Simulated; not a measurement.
The system is YSi.

```
Y Si
1.0
     2.14330   -5.28377    0.00000
     2.14330    5.28377    0.00000
     0.00000    0.00000    3.83365
Y Si
2 2
Direct
  0.85937 0.14063 0.25000
  0.14063 0.85937 0.75000
  0.57552 0.42448 0.25000
  0.42448 0.57552 0.75000
```

The cell is a database's computed one.

Program: an electronic-structure code. Alike in all runs: potentials or basis built-in PAW; no spin polarisation; cell as given; k mesh 4 × 4 × 4; smearing fermi-dirac 0.05 eV; the mesh is coarse, so values aren't converged. Hardware: 2 threads of Arm Neoverse V1 (shared host).

Task: Order these runs on this cell by their wall time, lowest first.
A. task band structure; level PBEsol; cutoff (eV) 420; points for each segment of the path 14
B. task single point; level PBE0; cutoff (eV) 420
C. task band structure; level HSE06; cutoff (eV) 420; points for each segment of the path 4
D. task band structure; level r2SCAN; cutoff (eV) 500; points for each segment of the path 14

Result: A (5.2 s), D (12 s), B (36 s), C (370 s).

Caveats: all runs use coarse meshes.
